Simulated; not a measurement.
# YH₃O₃: O-17 NMR of the central transition

Cell: a Materials Project structure (computed, not necessarily an observed phase), taken as it stands.

Space group P6_3/m (No. 176); a = 6.3631, c = 3.5526 Å, γ = 120.00°.

| site | Wyckoff | site symmetry | x | y | z |
| --- | --- | --- | --- | --- | --- |
| Y | 2c | -6.. | 0.3333 | 0.6667 | 0.2500 |
| H | 6h | m.. | 0.8616 | 0.1402 | 0.2500 |
| O | 6h | m.. | 0.6032 | 0.6887 | 0.7500 |

One atom of each set is listed.

All values are calculated (DFT, PBE, plane waves and PAW (field gradients read without the response of the frozen cores, which leaves them typically 4 to 6 % off), scalar-relativistic, 420 eV cutoff, Γ-centred 4×4×6 k-points, Fermi–Dirac smearing 0.02 eV), not measured.

O-17 has I = 5/2 and Q = -25.58 mb (Pyykkö 2018); at 28.2 T its Larmor frequency is ν₀ = 162.8 MHz. Only the quadrupole interaction is simulated: positions count from each site's isotropic chemical shift, and J coupling is left out, as are shift anisotropy and dipolar coupling, which fast spinning averages.

Simulated pattern of one O site (fast magic-angle spinning, Gaussian broadening 0.2 kHz):

| offset (kHz) | height |
| --- | --- |
| -5.729 | 0 |
| -5.557 | 1 |
| -5.385 | 5 |
| -5.213 | 5 |
| -5.041 | 5 |
| -4.870 | 6 |
| -4.698 | 6 |
| -4.526 | 6 |
| -4.354 | 6 |
| -4.182 | 6 |
| -4.011 | 7 |
| -3.839 | 7 |
| -3.667 | 11 |
| -3.495 | 51 |
| -3.324 | 80 |
| -3.152 | 59 |
| -2.980 | 47 |
| -2.808 | 43 |
| -2.636 | 40 |
| -2.465 | 39 |
| -2.293 | 38 |
| -2.121 | 39 |
| -1.949 | 40 |
| -1.777 | 41 |
| -1.606 | 44 |
| -1.434 | 48 |
| -1.262 | 54 |
| -1.090 | 70 |
| -0.918 | 100 |
| -0.747 | 69 |
| -0.575 | 9 |
| -0.403 | 0 |

Q: Which |C_Q| and η does the pattern imply?

A: The pattern spans 4.81 kHz before broadening and its centre of gravity is at -2.20 kHz, which fixes P_Q; the places of the horns and steps fix η. That gives P_Q = 7.73 MHz, |C_Q| = 7.73 MHz and η = 0.06. The sign of C_Q can't be read from the pattern.

At O V_zz points along its bond to H (within 3°).

The run behind this (14 atoms in its input) took 6.9 s (wall time) on one thread of Intel Xeon Platinum 8259CL (Skylake/Cascade Lake), with a peak memory of 0.46 GiB. Command: `dft run input.yaml --threads 1 --pin off --max-ram 3072MiB --backend cpu --events-out ev --progress --plain --runs-dir out`. The host was shared, so the time is rough. The program was a development build.
